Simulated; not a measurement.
**Calculated gradients around a point defect for ZrO2 with an O vacancy**

Defect: an O vacancy, neutral cell, 47 atoms; a supercell of ZrO2 (baddeleyite type, P2_1/c) built from a refined structure from the COD, with the ions relaxed around the defect (PBE).

```
CELL_PARAMETERS angstrom
-5.98848 5.20869 5.24199
4.29560 -5.20869 5.24199
5.98848 5.20869 -5.24199
ATOMIC_POSITIONS crystal
Zr 0.13237 0.24410 0.16121
Zr 0.62571 0.74418 0.16012
Zr 0.62539 0.24316 0.65986
Zr 0.12570 0.74284 0.65909
Zr 0.41683 0.50529 0.63318
Zr 0.91649 0.00760 0.63275
Zr 0.91573 0.50570 0.13230
Zr 0.41452 0.00753 0.13240
Zr 0.87595 0.75717 0.84081
Zr 0.37279 0.25610 0.84171
Zr 0.37314 0.75544 0.33906
Zr 0.87173 0.25609 0.33874
Zr 0.58541 0.49400 0.36774
Zr 0.08529 0.99401 0.36788
Zr 0.08366 0.49324 0.86724
Zr 0.58355 0.99285 0.86674
O 0.83804 0.70678 0.20029
O 0.83804 0.20530 0.70380
O 0.33804 0.70430 0.70009
O 0.49663 0.54407 0.88318
O 0.00891 0.04874 0.88731
O 0.99195 0.54271 0.38146
O 0.48940 0.04492 0.38034
O 0.66430 0.79597 0.79920
O 0.16016 0.29475 0.79352
O 0.16109 0.79237 0.29963
O 0.65369 0.29002 0.29373
O 0.49954 0.45503 0.11767
O 0.01606 0.96064 0.12034
O 0.99943 0.45567 0.61614
O 0.50381 0.95481 0.61666
O 0.61948 0.46443 0.60495
O 0.11819 0.96324 0.60267
O 0.11749 0.46272 0.10264
O 0.61773 0.96419 0.10399
O 0.13951 0.28708 0.40454
O 0.63968 0.79039 0.40612
O 0.63803 0.28591 0.90429
O 0.14007 0.78717 0.90529
O 0.37978 0.52761 0.38952
O 0.88246 0.03695 0.39697
O 0.88206 0.53698 0.89776
O 0.38093 0.03529 0.89688
O 0.86251 0.71593 0.59822
O 0.36086 0.21388 0.59712
O 0.35992 0.71224 0.09543
O 0.85919 0.21287 0.09502
```

Atoms are numbered from 1 in the order listed; like atoms form one site, named after its first atom.

The vacancy sits at fractional position (0.3387, 0.2077, 0.2044).

All values are calculated (DFT, PBE, plane waves and PAW (field gradients read without the response of the frozen cores, which leaves them typically 4 to 6 % off), scalar-relativistic, 420 eV cutoff, Γ-centred 3×4×3 k-points, Fermi–Dirac smearing 0.01 eV), not measured.

C_Q = eQV_zz/h, which is 24.18 MHz for Q = 1 b and V_zz = 10²¹ V/m²; η = (V_xx − V_yy)/V_zz.

Moments used: Q(91Zr) = -176.0 mb; Q(17O) = -25.58 mb.

(1) What gradients do the nuclei at and around the defect feel?

Results:

(1) The run is not spin-polarised.

| site | atoms alike | distance (Å) | to the next image (Å) | V_zz (10²¹ V/m²) | η | C_Q (MHz) |
| --- | --- | --- | --- | --- | --- | --- |
| Zr1 | 1 | 1.99 | 7.64 | 11.85 | 0.99 | -50.4 |
| Zr8 | 1 | 2.06 | 6.95 | 9.43 | 0.82 | -40.1 |
| Zr13 | 1 | 2.17 | 6.67 | 7.56 | 0.62 | -32.2 |
| O40 | 1 | 2.47 | 6.72 | -1.55 | 0.69 | 0.960 |
| O27 | 1 | 2.53 | 7.11 | 1.80 | 0.52 | -1.11 |
| O29 | 1 | 2.70 | 6.94 | -1.04 | 0.25 | 0.643 |
| O21 | 1 | 2.76 | 6.29 | -1.00 | 0.49 | 0.620 |
| O28 | 1 | 2.78 | 6.91 | 1.39 | 0.97 | -0.860 |
| O23 | 1 | 2.79 | 6.26 | 0.76 | 0.40 | -0.468 |
| O32 | 1 | 2.95 | 5.97 | 1.09 | 0.69 | -0.672 |
| O39 | 1 | 2.96 | 6.27 | 1.28 | 0.53 | -0.795 |
| O43 | 1 | 3.02 | 7.13 | 1.22 | 0.90 | -0.753 |
| Zr7 | 1 | 5.35 | 5.70 | 5.13 | 0.09 | -21.9 |
| O41 | 1 | 5.35 | 5.59 | 1.17 | 0.90 | -0.726 |

The nearest sites are listed, then the nearest (where missing) and the farthest of each element: 14 of 47 sites, with |V_zz| up to 6.58 on the others.

In the pure host the sites of O and Zr aren't cubic and carry a gradient already, which isn't given here, so their values aren't the defect's effect alone.

The defect repeats with the cell of 47 atoms, so it feels its images. Zr7 and O41 lie about as near to a second image as to the first, so V_zz and η there (zeros too) aren't those beside a lone defect. Without spin–orbit coupling (the program notes it for Zr) the gradients can shift by some per cent, and by up to a factor of two as the program warns. With a gap of 0.9 eV on this mesh, small gradients can still move by 0.1 × 10²¹ V/m² or more as the k-mesh gets denser. Where η is near 1 the sign of V_zz means little.

The relaxation (7 steps) took 6 min of wall time (24 min of CPU time) and 4.3 GiB at its peak, on 4 threads of Intel Xeon Platinum 8488C (Sapphire Rapids) (x86_64; 16 cores open to the job, memory cap 8.0 GiB, no GPU), a shared host with a load of 0.3 a core.
